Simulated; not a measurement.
**CdS (F-43m): zero-pressure volume and bulk modulus with PBEsol**

What volume and stiffness does PBEsol give for CdS (F-43m)?

The COD entry's cell or inner coordinates are ideal or old and differ from later refinements, so a difference from it is no clean test against experiment.

Program: an electronic-structure code. Level of theory: DFT PBEsol, scalar-relativistic, plane waves, PAW. These are calculated values, not measurements.

**The experiment to reproduce.**

From a printed reference work, monograph, for a bulk crystal of CdS at 300 K: lattice constant a 5.825 Å.

The results are compared with them further down.

**1. The structure to begin with**

The structure is cubic, space group F-43m (No. 216). Conventional cell: a = 5.820 Å, b = 5.820 Å, c = 5.820 Å, α = 90.00°, β = 90.00°, γ = 90.00°. Around Cd (site symmetry -43m) lie 4 S at 2.52 Å. S (site symmetry -43m) has 4 Cd at 2.52 Å in its first shell of neighbours.

Coordinates:

```cif
data_structure
_symmetry_space_group_name_H-M 'F-43m'
_symmetry_Int_Tables_number 216
_cell_length_a 5.8200
_cell_length_b 5.8200
_cell_length_c 5.8200
_cell_angle_alpha 90.000
_cell_angle_beta 90.000
_cell_angle_gamma 90.000
_cell_volume 197.14
loop_
_atom_site_label
_atom_site_type_symbol
_atom_site_symmetry_multiplicity
_atom_site_Wyckoff_symbol
_atom_site_fract_x
_atom_site_fract_y
_atom_site_fract_z
_atom_site_occupancy
Cd1 Cd 4 a 0.00000 0.00000 0.00000 1
S1 S 4 c 0.25000 0.25000 0.25000 1
```

An earlier run on this cell at PBE gave 3.30 GPa at 24.642 Å³/atom (8×8×8 mesh), mesh gap 1.16 eV. The cell is compressed at this level.

**2. At the given cell**

input.yaml reads:

```yaml
crystal:
  lattice:
    - [0.0, 2.9099991734, 2.9099991734]
    - [2.9099991734, 0.0, 2.9099991734]
    - [2.9099991734, 2.9099991734, 0.0]
  atoms:
    - { symbol: Cd, position: [0.0, 0.0, 0.0] }
    - { symbol: S, position: [0.75, 0.75, 0.75] }
basis:
  ecutwfc: 420
  ecutrho_ratio: 4
kpoints:
  mp_grid: { grid: [8, 8, 8] }
hamiltonian:
  xc: pbesol
scf:
  occupations: { method: gaussian, width: 0.05 }
output:
  forces: true
  stress: true
  eigenvalues: true
```

Command:

```
> dft run input.yaml --threads 4 --pin off --max-ram 8192MiB --backend cpu --events-out ev --progress --plain --runs-dir out
```

What it wrote:

```text
Warning: RAYON_NUM_THREADS=4 ignored (pool sized by the plan → 4); use --threads N
Engine: dft, aarch64-unknown-linux-gnu
Pseudopotentials: kind: paw
Pseudopotential: Cd, paw, valence charge 20, recommended cutoff 420 eV (normal), Cd.paw
Pseudopotential: S, paw, valence charge 6, recommended cutoff 420 eV (normal), S.paw
Functional definition: PBEsol
  exchange = pbesol_x
  correlation = pbesol_c
Crystal: 2 atoms, lattice volume = 49.284 Å³
Basis set: ecut = 420 eV, 941 PW (Γ), exchange–correlation on 60×60×60 points (8 copies of the dense FFT grid, shifted against one another)
Bands: 17, of which v1, the nominal top of the filled ones, is band 13 counted from 1 (12 counted from 0)
Symmetry: 24 space group operations
Space group: F-43m (ITA 216), of the structure as read, at distance tolerance 3.7e-5 Å
k-points: 29 of 512 (time reversal used)
Non-local potential: Cd, projectors of the file, l = 0: 3, l = 1: 2, l = 2: 2, l = 3: 1
Non-local potential: S, projectors of the file, l = 0: 2, l = 1: 2, l = 2: 2
PAW form: soft (Blöchl's): semilocal exchange-correlation on the pseudo side does not see the compensation charge
PAW frozen core: Cd, regenerated for the run's functional, and the local potential with it (the file was generated under x = pbe(κ = 0.804, μ = 0.2195149727645171), c = pbe(β = 0.06672455060314922))
PAW frozen core: S, regenerated for the run's functional, and the local potential with it (the file was generated under x = pbe(κ = 0.804, μ = 0.2195149727645171), c = pbe(β = 0.06672455060314922))
PAW one-centre angular grid: Cd, 590 points (default); XC on 64 Gauss nodes
PAW one-centre angular grid: S, 110 points (default); XC on 64 Gauss nodes
Initial density: superposition of atomic densities (neutral atoms: chi_scale 0, normalization atom), corrected by the library's trained network
Initial wavefunctions: pseudopotential atomic-orbital guess
Functional: x = pbesol(κ = 0.804, μ = 0.12345679012345678), c = pbesol(β = 0.046)
SCF iter   1: F=—  HF=-9070.228316 eV  |F-HF|=—  |Δ(HF+E_count)|=         —  Δρ=5.28e-3  dr2=1.85e-2  ethr=1.77e-3  ⟨swp⟩=5.5  Hψ=2418  notcnv=0
preconditioner: auto → none  [insulator: Δε(μ)=0.948 eV  Ē_g=12.256 eV  σ=0.050 eV  W_gap=1.00  n_scr=14 (ndim 8)  ℏωp=22.4 eV  f_vac=0.127  D(μ)=0.00/eV (n_scr^D=0)  ε∞_Penn≈4.4]
SCF iter   2: F=—  HF=-9070.222997 eV  |F-HF|=—  |Δ(HF+E_count)|=   5.32e-3  Δρ=1.08e-3  dr2=3.21e-4  ethr=7.12e-5  ⟨swp⟩=2.6  Hψ=1102  notcnv=0
SCF iter   3: F=—  HF=-9070.222972 eV  |F-HF|=—  |Δ(HF+E_count)|=   2.53e-5  Δρ=4.94e-4  dr2=6.15e-5  ethr=1.23e-6  ⟨swp⟩=2.0  Hψ=736  notcnv=0
SCF iter   4: F=—  HF=-9070.222978 eV  |F-HF|=—  |Δ(HF+E_count)|=   5.85e-6  Δρ=2.37e-4  dr2=2.40e-5  ethr=2.37e-7  ⟨swp⟩=2.0  Hψ=723  notcnv=0
SCF iter   5: F=—  HF=-9070.222973 eV  |F-HF|=—  |Δ(HF+E_count)|=   4.56e-6  Δρ=2.12e-5  dr2=1.62e-7  ethr=9.24e-8  ⟨swp⟩=2.1  Hψ=751  notcnv=0
SCF iter   6: F=-9070.222974 eV  HF=-9070.222973 eV  |F-HF|=8.74e-9  |Δ(HF+E_count)|=   1.09e-7  Δρ=5.35e-6  dr2=9.04e-9  ethr=3.85e-10  ⟨swp⟩=5.0  Hψ=2179  notcnv=0
SCF 1 converged in 6 iterations: F = -9070.222974 eV  dr2 = 9.04e-9
SCF converged after 6 iterations
Free energy (F): -9070.222974 eV
Harris-Foulkes:  -9070.222973 eV  (|F-HF|=8.74e-9)
Internal energy: -9070.222974 eV  (E = F + TS)
E sigma→0 (E₀):  -9070.222974 eV
Fermi energy:    7.408918 eV
--- Per-component energies (eV) ---
  E_band       = -506.990194
  E_kinetic    = 611.397461
  E_local      = -4002.820258  (includes V_loc(G=0)·N_el)
  E_nonlocal   = 65.408486
  E_hartree    = 1835.914892
  E_xc         = -271.305033
  E_vxc        = -308.048989  (∫ρ·V_xc dr)
  E_paw        = -4598.198322  (= ΣΔE_a)
  E_vpaw       = -544.762641  (= ΣTr[D̂ρ^β])
  E_aug_tail   = 0.000014  (compensation charges beyond the density's cutoff)
  E_ewald      = -2711.024124
  E_core_change = 0.403909  (= ΣΔE_core)
  E_smearing   = -0.000000  (= −TS)
  E_closure    = -0.000000  (closes the sum)
  Σ components = -9070.222974   (vs F -9070.222974, Δ=0.00e0)
--- Forces (eV/Å), atoms counted from 1 ---
  atom   1  Cd    -0.00000000     0.00000000    -0.00000000
  atom   2  S      0.00000000    -0.00000000    -0.00000000
  max |Σ_I F_I| component: 1.02e-16 eV/Å
--- Stress (GPa, compression-positive) ---
        0.138252       0.000000      -0.000000
        0.000000       0.138252       0.000000
       -0.000000       0.000000       0.138252
  P = ⅓ Tr σ = 0.1383 GPa (1.383 kbar)
--- Band table (eV; the first three rows and the last of 29) ---
  k-point 0: bands = ["-94.3092", "-55.4115", "-55.4115", "-55.4115", "-5.5214", "-0.8503", "-0.8503", "-0.8503", "-0.3528", "-0.3528", "6.8993", "6.8993", "6.8993", "7.9158", "13.3171", "13.3171", "13.3171"]
  k-point 1: bands = ["-94.3092", "-55.4116", "-55.4116", "-55.4116", "-5.4564", "-0.8271", "-0.8271", "-0.7977", "-0.3540", "-0.3540", "5.8368", "6.7736", "6.7736", "8.7826", "13.0474", "13.5189", "13.5189"]
  k-point 2: bands = ["-94.3092", "-55.4119", "-55.4116", "-55.4116", "-5.2984", "-0.7768", "-0.7768", "-0.6049", "-0.3487", "-0.3487", "4.3451", "6.4910", "6.4910", "9.5747", "13.0486", "13.8282", "13.8282"]
  k-point 28: bands = ["-94.3092", "-55.4120", "-55.4120", "-55.4118", "-4.9387", "-0.6140", "-0.5897", "-0.3949", "-0.3468", "0.2938", "2.9087", "4.5557", "4.6499", "12.1923", "12.2901", "14.0050", "14.7608"]
```

Run time: 0.81 s. Hardware: 4 threads of Arm Neoverse V1, shared host; peak memory 0.33 GiB.

In short: volume 24.642 Å³/atom, pressure 0.14 GPa, gap on the mesh 1.02 eV.

**3. Stepping to 24.741 Å³/atom**

input.yaml: that of step 2 with these lines changed.

```diff
@@ -2,5 +2,5 @@
   lattice:
-    - [0.0, 2.9099991734, 2.9099991734]
-    - [2.9099991734, 0.0, 2.9099991734]
-    - [2.9099991734, 2.9099991734, 0.0]
+    - [0.0, 2.9138740104, 2.9138740104]
+    - [2.9138740104, 0.0, 2.9138740104]
+    - [2.9138740104, 2.9138740104, 0.0]
   atoms:
```

Command:

```
> dft run input.yaml --threads 4 --pin off --max-ram 8192MiB --backend cpu --events-out ev --progress --plain --runs-dir out
```

What it wrote, cut to the lines that bear on the results:

```text
Warning: RAYON_NUM_THREADS=4 ignored (pool sized by the plan → 4); use --threads N
[...]
[... 4 set-up lines as earlier in the session ...]
[...]
Crystal: 2 atoms, lattice volume = 49.481 Å³
Basis set: ecut = 420 eV, 941 PW (Γ), exchange–correlation on 60×60×60 points (8 copies of the dense FFT grid, shifted against one another)
Bands: 17, of which v1, the nominal top of the filled ones, is band 13 counted from 1 (12 counted from 0)
[... 2 set-up lines as earlier in the session ...]
k-points: 29 of 512 (time reversal used)
[...]
SCF iter   1: F=—  HF=-9070.228382 eV  |F-HF|=—  |Δ(HF+E_count)|=         —  Δρ=5.28e-3  dr2=1.86e-2  ethr=1.77e-3  ⟨swp⟩=5.5  Hψ=2417  notcnv=0
[...]
SCF iter   6: F=-9070.223000 eV  HF=-9070.223000 eV  |F-HF|=9.33e-9  |Δ(HF+E_count)|=   1.09e-7  Δρ=5.29e-6  dr2=8.83e-9  ethr=3.85e-10  ⟨swp⟩=5.0  Hψ=2170  notcnv=0
[...]
SCF converged after 6 iterations
Free energy (F): -9070.223000 eV
[...]
E sigma→0 (E₀):  -9070.223000 eV
Fermi energy:    7.348008 eV
[...]
--- Forces (eV/Å), atoms counted from 1 ---
  atom   1  Cd    -0.00000000     0.00000000     0.00000000
  atom   2  S      0.00000000    -0.00000000    -0.00000000
[...]
--- Stress (GPa, compression-positive) ---
       -0.107540      -0.000000      -0.000000
       -0.000000      -0.107540       0.000000
       -0.000000       0.000000      -0.107540
  P = ⅓ Tr σ = -0.1075 GPa (-1.075 kbar)
--- Band table (eV; the first three rows and the last of 29) ---
  k-point 0: bands = ["-94.3579", "-55.4602", "-55.4602", "-55.4602", "-5.5533", "-0.8920", "-0.8920", "-0.8920", "-0.4000", "-0.4000", "6.8424", "6.8424", "6.8424", "7.8509", "13.2616", "13.2616", "13.2616"]
[...]
```

Run time: 0.8 s. Hardware: 4 threads of Arm Neoverse V1, shared host; peak memory 0.33 GiB.

Result: volume 24.741 Å³/atom, pressure -0.11 GPa, gap on the mesh 1.01 eV.

**4. Stepping to 24.697 Å³/atom**

input.yaml: that of step 3 with these lines changed.

```diff
@@ -2,5 +2,5 @@
   lattice:
-    - [0.0, 2.9138740104, 2.9138740104]
-    - [2.9138740104, 0.0, 2.9138740104]
-    - [2.9138740104, 2.9138740104, 0.0]
+    - [0.0, 2.9121694685, 2.9121694685]
+    - [2.9121694685, 0.0, 2.9121694685]
+    - [2.9121694685, 2.9121694685, 0.0]
   atoms:
```

Command:

```
> dft run input.yaml --threads 4 --pin off --max-ram 8192MiB --backend cpu --events-out ev --progress --plain --runs-dir out
```

What it wrote, cut to the lines that bear on the results:

```text
Warning: RAYON_NUM_THREADS=4 ignored (pool sized by the plan → 4); use --threads N
[...]
[... 4 set-up lines as earlier in the session ...]
[...]
Crystal: 2 atoms, lattice volume = 49.395 Å³
Basis set: ecut = 420 eV, 941 PW (Γ), exchange–correlation on 60×60×60 points (8 copies of the dense FFT grid, shifted against one another)
Bands: 17, of which v1, the nominal top of the filled ones, is band 13 counted from 1 (12 counted from 0)
[... 2 set-up lines as earlier in the session ...]
k-points: 29 of 512 (time reversal used)
[...]
SCF iter   1: F=—  HF=-9070.228396 eV  |F-HF|=—  |Δ(HF+E_count)|=         —  Δρ=5.28e-3  dr2=1.86e-2  ethr=1.77e-3  ⟨swp⟩=5.5  Hψ=2418  notcnv=0
[...]
SCF iter   6: F=-9070.223027 eV  HF=-9070.223027 eV  |F-HF|=8.93e-9  |Δ(HF+E_count)|=   1.11e-7  Δρ=5.33e-6  dr2=8.95e-9  ethr=3.85e-10  ⟨swp⟩=5.0  Hψ=2179  notcnv=0
[...]
SCF converged after 6 iterations
Free energy (F): -9070.223027 eV
[...]
E sigma→0 (E₀):  -9070.223027 eV
Fermi energy:    7.374759 eV
[...]
--- Forces (eV/Å), atoms counted from 1 ---
  atom   1  Cd    -0.00000000    -0.00000000    -0.00000000
  atom   2  S      0.00000000     0.00000000     0.00000000
[...]
--- Stress (GPa, compression-positive) ---
       -0.000060       0.000000      -0.000000
       -0.000000      -0.000060       0.000000
       -0.000000       0.000000      -0.000060
  P = ⅓ Tr σ = -0.0001 GPa (-0.001 kbar)
--- Band table (eV; the first three rows and the last of 29) ---
  k-point 0: bands = ["-94.3365", "-55.4388", "-55.4388", "-55.4388", "-5.5393", "-0.8737", "-0.8737", "-0.8737", "-0.3793", "-0.3793", "6.8674", "6.8674", "6.8674", "7.8794", "13.2860", "13.2860", "13.2860"]
[...]
```

Wall time 0.79 s (4 threads of Arm Neoverse V1, shared host); peak memory 0.32 GiB.

Read off: volume 24.697 Å³/atom, pressure 0.00 GPa, mesh gap 1.01 eV.

**5. Volume × 0.98 of the new zero**

input.yaml: that of step 4 with these lines changed.

```diff
@@ -2,5 +2,5 @@
   lattice:
-    - [0.0, 2.9121694685, 2.9121694685]
-    - [2.9121694685, 0.0, 2.9121694685]
-    - [2.9121694685, 2.9121694685, 0.0]
+    - [0.0, 2.8926241181, 2.8926241181]
+    - [2.8926241181, 0.0, 2.8926241181]
+    - [2.8926241181, 2.8926241181, 0.0]
   atoms:
```

Command:

```
> dft run input.yaml --threads 4 --pin off --max-ram 8192MiB --backend cpu --events-out ev --progress --plain --runs-dir out
```

What it wrote, cut to the lines that bear on the results:

```text
Warning: RAYON_NUM_THREADS=4 ignored (pool sized by the plan → 4); use --threads N
[...]
[... 4 set-up lines as earlier in the session ...]
[...]
Crystal: 2 atoms, lattice volume = 48.407 Å³
Basis set: ecut = 420 eV, 941 PW (Γ), exchange–correlation on 60×60×60 points (8 copies of the dense FFT grid, shifted against one another)
Bands: 17, of which v1, the nominal top of the filled ones, is band 13 counted from 1 (12 counted from 0)
[... 1 set-up line as earlier in the session ...]
Space group: F-43m (ITA 216), of the structure as read, at distance tolerance 3.6e-5 Å
k-points: 29 of 512 (time reversal used)
[...]
SCF iter   1: F=—  HF=-9070.224320 eV  |F-HF|=—  |Δ(HF+E_count)|=         —  Δρ=5.31e-3  dr2=1.81e-2  ethr=1.77e-3  ⟨swp⟩=5.4  Hψ=2420  notcnv=0
[...]
SCF iter   6: F=-9070.219094 eV  HF=-9070.219094 eV  |F-HF|=9.50e-9  |Δ(HF+E_count)|=   9.67e-8  Δρ=5.00e-6  dr2=8.54e-9  ethr=3.85e-10  ⟨swp⟩=5.0  Hψ=2162  notcnv=0
[...]
SCF converged after 6 iterations
Free energy (F): -9070.219094 eV
[...]
E sigma→0 (E₀):  -9070.219094 eV
Fermi energy:    7.686406 eV
[...]
--- Forces (eV/Å), atoms counted from 1 ---
  atom   1  Cd    -0.00000000    -0.00000000    -0.00000000
  atom   2  S      0.00000000    -0.00000000     0.00000000
[...]
--- Stress (GPa, compression-positive) ---
        1.300403       0.000000      -0.000000
        0.000000       1.300403       0.000000
       -0.000000       0.000000       1.300403
  P = ⅓ Tr σ = 1.3004 GPa (13.004 kbar)
--- Band table (eV; the first three rows and the last of 29) ---
  k-point 0: bands = ["-94.0883", "-55.1911", "-55.1911", "-55.1911", "-5.3765", "-0.6618", "-0.6618", "-0.6618", "-0.1388", "-0.1388", "7.1589", "7.1589", "7.1589", "8.2113", "13.5695", "13.5695", "13.5695"]
[...]
```

It took 0.81 s on 4 threads of Arm Neoverse V1, shared host; peak memory 0.32 GiB.

In short: volume 24.203 Å³/atom, pressure 1.30 GPa, gap on the mesh 1.05 eV.

**6. Volume × 1.02 of the new zero**

input.yaml: that of step 5 with these lines changed.

```diff
@@ -2,5 +2,5 @@
   lattice:
-    - [0.0, 2.8926241181, 2.8926241181]
-    - [2.8926241181, 0.0, 2.8926241181]
-    - [2.8926241181, 2.8926241181, 0.0]
+    - [0.0, 2.9314559211, 2.9314559211]
+    - [2.9314559211, 0.0, 2.9314559211]
+    - [2.9314559211, 2.9314559211, 0.0]
   atoms:
```

Command:

```
> dft run input.yaml --threads 4 --pin off --max-ram 8192MiB --backend cpu --events-out ev --progress --plain --runs-dir out
```

What it wrote, cut to the lines that bear on the results:

```text
Warning: RAYON_NUM_THREADS=4 ignored (pool sized by the plan → 4); use --threads N
[...]
[... 4 set-up lines as earlier in the session ...]
[...]
Crystal: 2 atoms, lattice volume = 50.383 Å³
Basis set: ecut = 420 eV, 941 PW (Γ), exchange–correlation on 60×60×60 points (8 copies of the dense FFT grid, shifted against one another)
Bands: 17, of which v1, the nominal top of the filled ones, is band 13 counted from 1 (12 counted from 0)
[... 2 set-up lines as earlier in the session ...]
k-points: 29 of 512 (time reversal used)
[...]
SCF iter   1: F=—  HF=-9070.224913 eV  |F-HF|=—  |Δ(HF+E_count)|=         —  Δρ=5.27e-3  dr2=1.92e-2  ethr=1.77e-3  ⟨swp⟩=5.6  Hψ=2427  notcnv=0
[...]
SCF iter   6: F=-9070.219376 eV  HF=-9070.219376 eV  |F-HF|=8.03e-9  |Δ(HF+E_count)|=   1.45e-7  Δρ=4.89e-6  dr2=7.21e-9  ethr=3.85e-10  ⟨swp⟩=5.0  Hψ=2161  notcnv=0
[...]
SCF converged after 6 iterations
Free energy (F): -9070.219376 eV
[...]
E sigma→0 (E₀):  -9070.219376 eV
Fermi energy:    7.076014 eV
[...]
--- Forces (eV/Å), atoms counted from 1 ---
  atom   1  Cd    -0.00000000     0.00000000    -0.00000000
  atom   2  S      0.00000000     0.00000000    -0.00000000
[...]
--- Stress (GPa, compression-positive) ---
       -1.162608       0.000000      -0.000000
       -0.000000      -1.162608       0.000000
       -0.000000       0.000000      -1.162608
  P = ⅓ Tr σ = -1.1626 GPa (-11.626 kbar)
--- Band table (eV; the first three rows and the last of 29) ---
  k-point 0: bands = ["-94.5767", "-55.6785", "-55.6785", "-55.6785", "-5.6963", "-1.0795", "-1.0795", "-1.0795", "-0.6121", "-0.6121", "6.5887", "6.5887", "6.5887", "7.5605", "13.0128", "13.0128", "13.0128"]
[...]
```

Run time: 0.84 s. Hardware: 4 threads of Arm Neoverse V1, shared host; peak memory 0.33 GiB.

In short: volume 25.191 Å³/atom, pressure -1.16 GPa, gap on the mesh 0.97 eV.

**7. Volume × 0.96 of the new zero**

input.yaml: that of step 6 with these lines changed.

```diff
@@ -2,5 +2,5 @@
   lattice:
-    - [0.0, 2.9314559211, 2.9314559211]
-    - [2.9314559211, 0.0, 2.9314559211]
-    - [2.9314559211, 2.9314559211, 0.0]
+    - [0.0, 2.8728110023, 2.8728110023]
+    - [2.8728110023, 0.0, 2.8728110023]
+    - [2.8728110023, 2.8728110023, 0.0]
   atoms:
```

Command:

```
> dft run input.yaml --threads 4 --pin off --max-ram 8192MiB --backend cpu --events-out ev --progress --plain --runs-dir out
```

What it wrote, cut to the lines that bear on the results:

```text
Warning: RAYON_NUM_THREADS=4 ignored (pool sized by the plan → 4); use --threads N
[...]
[... 4 set-up lines as earlier in the session ...]
[...]
Crystal: 2 atoms, lattice volume = 47.419 Å³
Basis set: ecut = 420 eV, 941 PW (Γ), exchange–correlation on 60×60×60 points (8 copies of the dense FFT grid, shifted against one another)
Bands: 17, of which v1, the nominal top of the filled ones, is band 13 counted from 1 (12 counted from 0)
[... 2 set-up lines as earlier in the session ...]
k-points: 29 of 512 (time reversal used)
[...]
SCF iter   1: F=—  HF=-9070.211755 eV  |F-HF|=—  |Δ(HF+E_count)|=         —  Δρ=5.35e-3  dr2=1.76e-2  ethr=1.77e-3  ⟨swp⟩=5.2  Hψ=2402  notcnv=0
[...]
SCF iter   6: F=-9070.206666 eV  HF=-9070.206666 eV  |F-HF|=1.13e-8  |Δ(HF+E_count)|=   1.08e-7  Δρ=4.37e-6  dr2=7.54e-9  ethr=3.85e-10  ⟨swp⟩=5.0  Hψ=2155  notcnv=0
[...]
SCF converged after 6 iterations
Free energy (F): -9070.206666 eV
[...]
E sigma→0 (E₀):  -9070.206666 eV
Fermi energy:    8.011752 eV
[...]
--- Forces (eV/Å), atoms counted from 1 ---
  atom   1  Cd    -0.00000000    -0.00000000     0.00000000
  atom   2  S      0.00000000    -0.00000000    -0.00000000
[...]
--- Stress (GPa, compression-positive) ---
        2.755515       0.000000      -0.000000
        0.000000       2.755515       0.000000
       -0.000000       0.000000       2.755515
  P = ⅓ Tr σ = 2.7555 GPa (27.555 kbar)
--- Band table (eV; the first three rows and the last of 29) ---
  k-point 0: bands = ["-93.8316", "-54.9350", "-54.9350", "-54.9350", "-5.2076", "-0.4436", "-0.4436", "-0.4436", "0.1097", "0.1097", "7.4640", "7.4640", "7.4640", "8.5570", "13.8641", "13.8641", "13.8641"]
[...]
```

Wall time 0.79 s (4 threads of Arm Neoverse V1, shared host); peak memory 0.32 GiB.

Result: volume 23.709 Å³/atom, pressure 2.76 GPa, mesh gap 1.09 eV.

**8. Volume × 1.04 of the new zero**

input.yaml: that of step 7 with these lines changed.

```diff
@@ -2,5 +2,5 @@
   lattice:
-    - [0.0, 2.8728110023, 2.8728110023]
-    - [2.8728110023, 0.0, 2.8728110023]
-    - [2.8728110023, 2.8728110023, 0.0]
+    - [0.0, 2.9504918825, 2.9504918825]
+    - [2.9504918825, 0.0, 2.9504918825]
+    - [2.9504918825, 2.9504918825, 0.0]
   atoms:
```

Command:

```
> dft run input.yaml --threads 4 --pin off --max-ram 8192MiB --backend cpu --events-out ev --progress --plain --runs-dir out
```

What it wrote, cut to the lines that bear on the results:

```text
Warning: RAYON_NUM_THREADS=4 ignored (pool sized by the plan → 4); use --threads N
[...]
[... 4 set-up lines as earlier in the session ...]
[...]
Crystal: 2 atoms, lattice volume = 51.370 Å³
Basis set: ecut = 420 eV, 965 PW (Γ), exchange–correlation on 60×60×60 points (8 copies of the dense FFT grid, shifted against one another)
Bands: 17, of which v1, the nominal top of the filled ones, is band 13 counted from 1 (12 counted from 0)
[... 2 set-up lines as earlier in the session ...]
k-points: 29 of 512 (time reversal used)
[...]
SCF iter   1: F=—  HF=-9070.214697 eV  |F-HF|=—  |Δ(HF+E_count)|=         —  Δρ=5.28e-3  dr2=1.99e-2  ethr=1.77e-3  ⟨swp⟩=5.6  Hψ=2438  notcnv=0
[...]
SCF iter   6: F=-9070.208947 eV  HF=-9070.208947 eV  |F-HF|=8.40e-9  |Δ(HF+E_count)|=   1.67e-7  Δρ=4.76e-6  dr2=6.91e-9  ethr=3.85e-10  ⟨swp⟩=5.0  Hψ=2137  notcnv=0
[...]
SCF converged after 6 iterations
Free energy (F): -9070.208947 eV
[...]
E sigma→0 (E₀):  -9070.208947 eV
Fermi energy:    6.789439 eV
[...]
--- Forces (eV/Å), atoms counted from 1 ---
  atom   1  Cd    -0.00000000     0.00000000     0.00000000
  atom   2  S      0.00000000    -0.00000000    -0.00000000
[...]
--- Stress (GPa, compression-positive) ---
       -2.201930       0.000000      -0.000000
        0.000000      -2.201930       0.000000
       -0.000000       0.000000      -2.201930
  P = ⅓ Tr σ = -2.2019 GPa (-22.019 kbar)
--- Band table (eV; the first three rows and the last of 29) ---
  k-point 0: bands = ["-94.8092", "-55.9106", "-55.9106", "-55.9106", "-5.8479", "-1.2797", "-1.2797", "-1.2797", "-0.8378", "-0.8378", "6.3221", "6.3221", "6.3221", "7.2539", "12.7494", "12.7494", "12.7494"]
[...]
```

It took 0.85 s on 4 threads of Arm Neoverse V1, shared host; peak memory 0.33 GiB.

This gives: volume 25.685 Å³/atom, pressure -2.20 GPa, mesh gap 0.93 eV.

**9. Energy and pressure against volume**

Energies have the smearing extrapolated to zero and count from the lowest point.

```tsv
volume (Å³/atom)	energy (meV/atom)	pressure (GPa)
23.709	8.18	2.76
24.203	1.97	1.30
24.697	0.00	0.00
25.191	1.83	-1.16
25.685	7.04	-2.20
```

volume (Å³/atom), energy (meV/atom) and a bar:
```
    23.71        8.2 ##############################
    24.20        2.0 #######
    24.70        0.0 
    25.19        1.8 #######
    25.69        7.0 ##########################
```

**10. Summary of results**

| quantity | value |
| --- | --- |
| V0 | 24.697 Å³/atom |
| B0 | 61 GPa |
| gap on the mesh | 1.01 eV |
| time in all | 5.7 s |

**Reading.** PBEsol puts the minimum at 24.70 Å³/atom, +0.2 % from the cell given, which stood at 3.3 GPa under PBE, with a bulk modulus of 61 GPa. Against the measured lattice constant a of CdS, 5.825 Å (300 K; a printed reference work, monograph), the calculated 5.824 Å is off by 0.0 %. The calculation is for 0 K without zero-point motion. The PAW datasets were made for PBE.
